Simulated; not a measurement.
**Cu3Au**

**The experiment.** The Crystallography Open Database holds a cell as deposited of cubic Cu3Au (space group Pm-3m), temperature not stated (1973): a = 3.740 Å, 13.08 Å³/atom.

Computed with an electronic-structure code (plane waves, PAW, 420 eV cutoff): PBE, scalar-relativistic, no spin polarisation, 10×10×10 k-mesh, Gaussian smearing of 0.05 eV. The datasets are the program's generated set soft_2.

```cif
data_structure
_symmetry_space_group_name_H-M 'P 1'
_symmetry_Int_Tables_number 1
_cell_length_a 3.7792
_cell_length_b 3.7792
_cell_length_c 3.7792
_cell_angle_alpha 90.000
_cell_angle_beta 90.000
_cell_angle_gamma 90.000
_cell_volume 53.98
loop_
_atom_site_label
_atom_site_type_symbol
_atom_site_fract_x
_atom_site_fract_y
_atom_site_fract_z
_atom_site_occupancy
Cu1 Cu 0.00000 0.50000 0.50000 1
Cu2 Cu 0.50000 0.00000 0.50000 1
Cu3 Cu 0.50000 0.50000 0.00000 1
Au1 Au 0.00000 0.00000 0.00000 1
```

The chain of runs began from a cell as deposited in COD, expanded in volume.

The geometry was relaxed with PBE and stays fixed; the gap of the first row includes a band path, the others are on their meshes. A negative pressure means that the level wants a smaller cell.

| level | k-mesh | gap (eV) | P (GPa) | rough cost (core-min) |
| --- | --- | --- | --- | --- |
| PBE | 10×10×10 | metal | 0.1 | – |
| r²SCAN | 10×10×10, 500 eV | metal | -5.3 | 0.17 |
| PBEsol | 10×10×10 | metal | -8.0 | 0.08 |

Q: Give the gap and the pressure for LDA (10×10×10).

A: Gap zero (metallic), pressure -13.2 GPa; cost about 4 core-seconds.

Q: And under PBE with spin–orbit coupling (10×10×10): gap, pressure?

A: Gap zero (metallic), pressure -0.4 GPa; cost of the order of 40 core-seconds.

**Why the levels differ.**

To first order a pressure P at this geometry moves the equilibrium volume by ΔV/V ≈ P/B0, with B0 = 138 GPa from PBE's equation of state: r²SCAN −5.27/138.1 = −3.8 %, about 13.0 Å³/atom; PBEsol −7.97/138.1 = −5.8 %, about 12.7 Å³/atom; LDA −13.24/138.1 = −9.6 %, about 12.2 Å³/atom (from 13.49). These are estimates, not relaxations, and those over 6 % overshoot where the cell shrinks, since it stiffens.

The database's cell has 13.08 Å³/atom; among these estimates r²SCAN comes closest.

The pressures rise from LDA over PBEsol to PBE. The gradient terms favour an uneven density and so weaken the binding; PBEsol's are smaller than PBE's, and LDA has none.

**Comparison.** The computed cell (3.779 Å, 13.49 Å³/atom) differs from the database's by +3.2 % in volume, about +1.0 % in length. PBE usually overestimates volumes by a few per cent. Spin–orbit coupling, left out, also moves the volume of such heavy elements' compounds.

Pressures are a third of the stress tensor's trace; costs are rough, on shared cores (Intel(R) Xeon(R) 6975P-C (Granite Rapids)).
